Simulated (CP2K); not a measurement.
**YN under changes of volume**

One of the cells (18.567 Å³/atom); the others are scaled copies at fixed shape and fractional positions:

```
Y N
1.0
     3.74483    0.00000    0.00000
     1.87241    3.24312    0.00000
     1.87241    1.08104    3.05764
Y N
1 1
Cartesian
  0.0000 0.0000 0.0000
  1.8724 1.0810 0.7644
```

The cell comes from a database or a generator and needn't be the stable form of this composition.

```yaml
Program: CP2K 2026.2
Functional: LDA
Potentials_or_basis: GTH_POTENTIALS Y GTH-PADE-q11, N GTH-PADE-q5; TZVP-MOLOPT-PBE-GTH basis
Density_cutoff: 6123 eV
k_mesh: 9 × 9 × 9
Occupations: fermi-dirac, width 0.05 eV
Spin: no spin polarisation
```

```csv
volume (Å³/atom),energy over the lowest point (meV/atom),pressure (GPa),gap on the mesh (eV)
17.453,0.00,-0.6,2.19
17.825,4.27,-3.1,2.14
18.196,?,?,?
18.567,28.97,-7.4,2.04
18.939,48.45,-9.3,2.00
19.310,71.94,-11.0,1.95
19.681,99.11,-12.5,1.90
```

**Question.** What does the run at 18.196 Å³/atom give?

**Answer.** Energy over the lowest point 14.11 meV/atom; pressure -5.4 GPa; gap on the mesh 2.09 eV.

Worked out: A Birch-Murnaghan fit of order 3 (a polynomial in V^(-2/3)) to the other rows has its minimum at 17.38 Å³/atom, just outside them, with B0 = V·E''(V) = 128 GPa and B' = 3.9. It gives 14.11 meV/atom at 18.196 Å³/atom, against the run's 14.11, and -dE/dV = -5.4 GPa, against -5.4. A straight line through the other rows of the gap, of slope -2.39 eV per unit of ln V, gives 2.09 eV, against the run's 2.09.

Energies are extrapolated to zero smearing.

Caveats: an odd mesh through Γ misses points on the zone boundary, where band edges often lie; the basis of atomic orbitals isn't converged, which shifts pressures, moduli and gaps. Spin-orbit coupling on Y is left out.

Time and hardware: 7 timed runs behind this (LDA single point; inputs of 2 atoms) needed 65 to 89 s of wall time each (median 69 s), on 2 threads of Arm Neoverse N1. Launch command: `OMP_NUM_THREADS=2 cp2k.psmp -i yn_eos.inp -o yn_eos.out`. The hosts were shared with other jobs.
